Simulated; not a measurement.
# ZnSe (Stilleite) (F-43m): a series of runs

Aim: see how the results for ZnSe (Stilleite) move with the level of theory and the settings. Levels: revPBE, r2SCAN. Tasks: band structure.

All numbers are computed with an electronic-structure code; they aren't measurements. Logs are shortened: lines on timing, memory, paths and dates and some standing lists are left out, and cuts for length are marked.

**The experiment to reproduce.**

From “Alloy Disordering Effects on the Thermal Conductivity and Energy Gap Temperature Dependence of Cd1−xZnxSe Ternary Crystals Grown by the Bridgman Method”, 2023, pmc:10253836, for a bulk crystal of ZnSe at 300 K: band gap 2.695 ± 0.003 eV (an exciton energy, a little under the gap).

How close the calculation comes is told below.

## (1) Starting point

It takes space group F-43m (No. 216, cubic). Conventional cell: a = 5.668 Å, b = 5.668 Å, c = 5.668 Å, α = 90.00°, β = 90.00°, γ = 90.00°. Se (site symmetry -43m) is surrounded by 4 Zn at 2.45 Å. Zn (site symmetry -43m) has 4 Se at 2.45 Å as nearest neighbours.

## (2) Band structure, revPBE

Contents of input.yaml:

```yaml
crystal:
  lattice:
    - [0.0, 2.8338, 2.8338]
    - [2.8338, 0.0, 2.8338]
    - [2.8338, 2.8338, 0.0]
  atoms:
    - { symbol: Se, position: [0.75, 0.75, 0.75] }
    - { symbol: Zn, position: [0.0, 0.0, 0.0] }
hamiltonian:
  xc: revpbe
  pseudopotentials: { kind: paw }
kpoints:
  mp_grid: { grid: [8, 8, 8] }
  band_path:
    path:
      - [[0.0, 0.0, 0.0], [0.5, 0.0, 0.5], [0.5, 0.25, 0.75], [0.375, 0.375, 0.75], [0.0, 0.0, 0.0], [0.5, 0.5, 0.5], [0.625, 0.25, 0.625], [0.5, 0.25, 0.75], [0.5, 0.5, 0.5], [0.375, 0.375, 0.75]]
      - [[0.625, 0.25, 0.625], [0.5, 0.0, 0.5]]
    npoints: 14
scf:
  occupations: { method: fermi_dirac, width: 0.05 }
  n_extra_bands: 6
output:
  forces: true
  stress: true
  eigenvalues: true
  fatbands: false
```

Potentials or basis: built-in PAW.

The run is started by

```
> dft run input.yaml --threads 2 --pin off --max-ram 5632MiB --backend cpu --events-out ev --progress --plain --runs-dir out
```

Standard output:

```text
Warning: RAYON_NUM_THREADS=2 ignored (pool sized by the plan → 2); use --threads N
scf.n_extra_bands = 6 over 14 filled bands (N_el = 28.0): the run solves 20 bands
Engine: dft, x86_64-unknown-linux-gnu
Pseudopotentials: kind: paw
Pseudopotential: Se, paw, valence charge 16, recommended cutoff 420 eV (normal), Se.paw
Pseudopotential: Zn, paw, valence charge 12, recommended cutoff 420 eV (normal), Zn.paw
Functional definition: revPBE
  parameter kappa = 1.245
  parameter beta = 0.06672455060314922
  exchange = pbe_x(kappa = kappa, mu = beta*pi^2/3)
  correlation = pbe_c(beta = beta)
Crystal: 2 atoms, lattice volume = 45.513 Å³
Basis set: ecut = 420 eV, 893 PW (Γ), exchange–correlation on 54×54×54 points (8 copies of the dense FFT grid, shifted against one another)
Bands: 20, of which v1, the nominal top of the filled ones, is band 14 counted from 1 (13 counted from 0)
Symmetry: 24 space group operations
Space group: F-43m (ITA 216), of the structure as read, at distance tolerance 3.6e-5 Å
k-points: 29 of 512 (time reversal used)
Non-local potential: Se, projectors of the file, l = 0: 2, l = 1: 2, l = 2: 3, l = 3: 1
Non-local potential: Zn, projectors of the file, l = 0: 2, l = 1: 2, l = 2: 3, l = 3: 1
PAW form: soft (Blöchl's): semilocal exchange-correlation on the pseudo side does not see the compensation charge
PAW frozen core: Se, regenerated for the run's functional, and the local potential with it (the file was generated under x = pbe(κ = 0.804, μ = 0.2195149727645171), c = pbe(β = 0.06672455060314922))
PAW frozen core: Zn, regenerated for the run's functional, and the local potential with it (the file was generated under x = pbe(κ = 0.804, μ = 0.2195149727645171), c = pbe(β = 0.06672455060314922))
PAW one-centre angular grid: Se, 590 points (default); XC on 64 Gauss nodes
PAW one-centre angular grid: Zn, 590 points (default); XC on 64 Gauss nodes
Initial density: superposition of atomic densities (neutral atoms: chi_scale 0, normalization atom), corrected by the library's trained network
Initial wavefunctions: pseudopotential atomic-orbital guess
Functional: x = revpbe(κ = 1.245, μ = 0.2195149727645171), c = pbe(β = 0.06672455060314922)
SCF iter   1: F=—  HF=-8797.692857 eV  |F-HF|=—  |Δ(HF+E_count)|=         —  Δρ=2.47e-3  dr2=1.24e-3  ethr=1.77e-3  ⟨swp⟩=5.6  Hψ=2844  notcnv=0  defer=1
preconditioner: auto → none  [insulator: Δε(μ)=1.409 eV  Ē_g=13.692 eV  σ=0.050 eV  W_gap=1.00  n_scr=14 (ndim 8)  ℏωp=23.4 eV  f_vac=0.121  D(μ)=0.00/eV (n_scr^D=0)  ε∞_Penn≈3.9]
SCF iter   2: F=—  HF=-8797.692626 eV  |F-HF|=—  |Δ(HF+E_count)|=   2.31e-4  Δρ=1.25e-3  dr2=4.70e-4  ethr=4.42e-6  ⟨swp⟩=2.1  Hψ=1244  notcnv=0  defer=33
SCF iter   3: F=—  HF=-8797.692402 eV  |F-HF|=—  |Δ(HF+E_count)|=   2.24e-4  Δρ=4.68e-4  dr2=4.57e-5  ethr=1.68e-6  ⟨swp⟩=2.0  Hψ=767  notcnv=0  defer=33
SCF iter   4: F=—  HF=-8797.692438 eV  |F-HF|=—  |Δ(HF+E_count)|=   3.53e-5  Δρ=1.17e-4  dr2=7.73e-6  ethr=1.63e-7  ⟨swp⟩=2.0  Hψ=891  notcnv=0  defer=33
SCF iter   5: F=—  HF=-8797.692437 eV  |F-HF|=—  |Δ(HF+E_count)|=   4.13e-7  Δρ=4.25e-5  dr2=7.55e-7  ethr=2.76e-8  ⟨swp⟩=2.0  Hψ=942  notcnv=0  defer=33
SCF iter   6: F=-8797.692437 eV  HF=-8797.692437 eV  |F-HF|=2.06e-8  |Δ(HF+E_count)|=   2.06e-7  Δρ=6.01e-6  dr2=1.19e-8  ethr=3.57e-10  ⟨swp⟩=6.2  Hψ=2875  notcnv=0
SCF 1 converged in 6 iterations: F = -8797.692437 eV  dr2 = 1.19e-8
NSCF: frozen V_eff on 142 k-points
SCF converged after 6 iterations
Free energy (F): -8797.692437 eV
Harris-Foulkes:  -8797.692437 eV  (|F-HF|=2.06e-8)
Internal energy: -8797.692437 eV  (E = F + TS)
E sigma→0 (E₀):  -8797.692437 eV
Fermi energy:    7.602022 eV
--- Per-component energies (eV) ---
  E_band       = -378.194107
  E_kinetic    = 250.037312
  E_local      = -4390.467174  (includes V_loc(G=0)·N_el)
  E_nonlocal   = 17.151469
  E_hartree    = 2035.669663
  E_xc         = -241.914132
  E_vxc        = -149.897258  (∫ρ·V_xc dr)
  E_paw        = -3746.971509  (= ΣΔE_a)
  E_vpaw       = -176.361717  (= ΣTr[D̂ρ^β])
  E_aug_tail   = -0.000886  (compensation charges beyond the density's cutoff)
  E_ewald      = -2720.942845
  E_core_change = -0.254334  (= ΣΔE_core)
  E_smearing   = -0.000000  (= −TS)
  E_closure    = -0.000000  (closes the sum)
  Σ components = -8797.692437   (vs F -8797.692437, Δ=0.00e0)
--- Forces (eV/Å), atoms counted from 1 ---
  atom   1  Se     0.00000000    -0.00000000     0.00000000
  atom   2  Zn    -0.00000000     0.00000000     0.00000000
  max |Σ_I F_I| component: 1.25e-16 eV/Å
--- Stress (GPa, compression-positive) ---
        3.738948       0.000000      -0.000000
       -0.000000       3.738948       0.000000
       -0.000000       0.000000       3.738948
  P = ⅓ Tr σ = 3.7389 GPa (37.389 kbar)
--- Band table (eV; the first three rows and the last of 29) ---
  k-point 0: bands = ["-39.9443", "-39.9443", "-39.9443", "-39.9399", "-39.9399", "-6.3695", "0.3503", "0.3503", "0.3503", "0.7238", "0.7238", "6.8627", "6.8627", "6.8627", "8.2721", "12.7154", "12.7154", "12.7154", "16.9706", "18.3475"]
  k-point 1: bands = ["-39.9443", "-39.9443", "-39.9443", "-39.9399", "-39.9399", "-6.2692", "0.3579", "0.3662", "0.3662", "0.7224", "0.7224", "5.5763", "6.7118", "6.7118", "9.2287", "12.6769", "12.9685", "12.9685", "17.5865", "17.5865"]
  k-point 2: bands = ["-39.9443", "-39.9442", "-39.9442", "-39.9399", "-39.9399", "-6.0088", "0.4012", "0.4012", "0.4149", "0.7239", "0.7239", "3.8528", "6.3886", "6.3886", "9.6996", "13.3476", "13.3476", "13.5198", "17.3552", "17.3552"]
  k-point 28: bands = ["-39.9443", "-39.9442", "-39.9440", "-39.9399", "-39.9398", "-5.3114", "0.4693", "0.5596", "0.6908", "0.6940", "1.0235", "2.2092", "4.1260", "4.2254", "12.4359", "12.4576", "13.9087", "14.6734", "18.6641", "20.7041"]
```

Wall time 4.1 s (2 threads of Intel Xeon at 2.70GHz, shared host); peak memory 0.36 GiB.

What came out:

| Property | Result |
| --- | --- |
| Free energy | -8797.6924 eV |
| Pressure | 3.7 GPa |
| Band gap on the k mesh | 1.41 eV, direct |
| Band gap along the path | 1.41 eV, direct |

Levels at the corners of the path, in eV from the valence-band top:
```
point  band 10  band 11  band 12  band 13  band 14  band 15  band 16  band 17  band 18  band 19
    Γ    -6.14    -6.14     0.00     0.00     0.00     1.41     5.85     5.85     5.85    10.11
    X    -6.09    -5.96    -4.72    -2.17    -2.17     3.10     3.54    10.85    11.32    11.32
    W    -6.17    -5.84    -4.65    -2.74    -2.64     5.57     5.59     7.05     7.81    11.80
    K    -6.12    -5.87    -4.68    -3.06    -1.78     3.68     5.67     9.15     9.32     9.65
    Γ    -6.14    -6.14     0.00     0.00     0.00     1.41     5.85     5.85     5.85    10.11
    L    -6.12    -5.98    -5.19    -0.86    -0.86     2.64     6.44     6.44     8.71    11.12
    U    -6.12    -5.87    -4.68    -3.06    -1.78     3.68     5.67     9.15     9.32     9.65
    W    -6.17    -5.84    -4.65    -2.74    -2.64     5.57     5.59     7.05     7.81    11.80
    L    -6.12    -5.98    -5.19    -0.86    -0.86     2.64     6.44     6.44     8.71    11.12
    K    -6.12    -5.87    -4.68    -3.06    -1.78     3.68     5.67     9.15     9.32     9.65
    U    -6.12    -5.87    -4.68    -3.06    -1.78     3.68     5.67     9.15     9.32     9.65
    X    -6.09    -5.96    -4.72    -2.17    -2.17     3.10     3.54    10.85    11.32    11.32
```

Caveat: the PAW data sets come from PBE, with cores solved anew for the run's functional, which leaves a small shift of forces and pressure.

## (3) Band structure, r2SCAN, spin-orbit coupling, no magnetisation

input.yaml, as its differences from that of step 2:

```diff
@@ -9,6 +9,9 @@
 hamiltonian:
-  xc: revpbe
-  pseudopotentials: { kind: paw }
+  xc: r2scan
+  pseudopotentials: { kind: paw_fr }
+magnetization:
+  noncollinear: true
+  spin_orbit: true
 kpoints:
-  mp_grid: { grid: [8, 8, 8] }
+  mp_grid: { grid: [6, 6, 6] }
   band_path:
@@ -25,2 +28,2 @@
   eigenvalues: true
-  fatbands: false
+  fatbands: true
```

Potentials or basis: built-in PAW.

The run is started by

```
> dft run input.yaml --threads 2 --pin off --max-ram 5632MiB --backend cpu --events-out ev --progress --plain --runs-dir out
```

It took 34 s on 2 threads of Intel Xeon at 2.70GHz, shared host; peak memory 0.7 GiB.

The run converged. Its results:

```yaml
Free_energy: -8799.9791 eV
Pressure: -0.1 GPa
Band_gap_on_the_k_mesh: 1.74 eV, direct
Band_gap_along_the_path: 1.74 eV, direct
```

Levels at the corners of the path, in eV from the valence-band top:
```csv
point,band 24,band 25,band 26,band 27,band 28,band 29,band 30,band 31,band 32,band 33
Γ,-0.37,0.00,0.00,0.00,0.00,1.74,1.74,6.10,6.10,6.24
X,-4.91,-2.44,-2.44,-2.27,-2.27,3.21,3.21,3.75,3.75,11.33
W,-4.78,-3.05,-2.88,-2.81,-2.80,5.67,5.71,5.91,6.03,7.43
K,-4.81,-3.33,-3.22,-1.95,-1.95,3.86,3.87,5.88,5.98,9.50
Γ,-0.37,0.00,0.00,0.00,0.00,1.74,1.74,6.10,6.10,6.24
L,-5.43,-1.12,-1.12,-0.90,-0.90,2.93,2.93,6.72,6.72,6.77
U,-4.81,-3.33,-3.22,-1.95,-1.95,3.86,3.87,5.88,5.98,9.50
W,-4.78,-3.05,-2.88,-2.81,-2.80,5.67,5.71,5.91,6.03,7.43
L,-5.43,-1.12,-1.12,-0.90,-0.90,2.93,2.93,6.72,6.72,6.77
K,-4.81,-3.33,-3.22,-1.95,-1.95,3.86,3.87,5.88,5.98,9.50
U,-4.81,-3.33,-3.22,-1.95,-1.95,3.86,3.87,5.88,5.98,9.50
X,-4.91,-2.44,-2.44,-2.27,-2.27,3.21,3.21,3.75,3.75,11.33
```

Caveat: the PAW data sets come from PBE, with cores solved anew for the run's functional, which leaves a small shift of forces and pressure.

## (4) Against experiment

Step 2. Measured gap of ZnSe: 2.695 eV (an exciton energy, a little under the gap; 300 K; “Alloy Disordering Effects on the Thermal Conductivity and Energy Gap Temperature Dependence of Cd1−xZnxSe Ternary Crystals Grown by the Bridgman Method”, 2023, pmc:10253836). This calculation gives 1.41 eV (-1.29 eV). Spin-orbit coupling on Se is left out. The value is that of revPBE, without temperature or zero-point motion. Semilocal functionals fall short of measured gaps as a rule.

Step 3. Measured gap of ZnSe: 2.695 eV (an exciton energy, a little under the gap; 300 K; “Alloy Disordering Effects on the Thermal Conductivity and Energy Gap Temperature Dependence of Cd1−xZnxSe Ternary Crystals Grown by the Bridgman Method”, 2023, pmc:10253836). This calculation gives 1.74 eV (-0.95 eV). The value is that of r2SCAN, without temperature or zero-point motion.
